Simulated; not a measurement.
The system is ScSi.

```
CELL_PARAMETERS angstrom
1.99696 -4.95349 0.00000
1.99696 4.95349 0.00000
0.00000 0.00000 3.66745
ATOMIC_POSITIONS crystal
Sc 0.86079 0.13921 0.25000
Sc 0.13921 0.86079 0.75000
Si 0.58056 0.41944 0.25000
Si 0.41944 0.58056 0.75000
```

The cell is a database's computed one.

```yaml
Program: an electronic-structure code
Task: relaxation of cell and atoms
Functional: PBEsol
Potentials_or_basis: built-in PAW
Cutoff: "420 eV (not typed: the program's choice for these potentials)"
k_mesh: 7 × 7 × 7
Occupations: fermi-dirac, width 0.05 eV
Spin: no spin polarisation
```

At the start: volume 18.14 Å³/atom.

How do energy, volume and symmetry change on relaxing?

It ends after 6 steps and the volume is 17.64 Å³/atom (-2.8 %); space group Cmcm (No. 63, to 0.05 Å).

Step by step:
```
step  energy change (eV)  largest force (eV/Å)  volume (Å³)
   1              0.0000                0.0745        72.56
   2             -0.0018                0.1170        68.84
   3             -0.0196                0.0394        70.61
   4             -0.0198                0.0366        70.54
   5             -0.0199                0.0053        70.56
   6             -0.0196                0.0054        70.56
```

Final structure:
```
Sc Si
1.0
     1.96854   -4.91161    0.00000
     1.96854    4.91161    0.00000
     0.00000    0.00000    3.64887
Sc Si
2 2
Direct
  0.86109 0.13891 0.25000
  0.13891 0.86109 0.75000
  0.58130 0.41870 0.25000
  0.41870 0.58130 0.75000
```

Caveat: the plane-wave basis is chosen anew once the cell has moved, so the energies of steps on either side of that aren't comparable; the PAW data sets come from PBE, with cores solved anew for the run's functional, which leaves a small shift of forces and pressure.

Run time: a run of the PBEsol cell relaxation behind this (4 atoms in its input) took 79 s of wall time on one thread of Intel Xeon at 2.3 GHz, with a peak memory of 0.45 GiB. The command was `dft run input.yaml --threads 1 --pin off --max-ram 3584MiB --backend cpu --events-out ev --progress --plain --runs-dir out`. The host was shared, so the time is rough. The program was a development build.
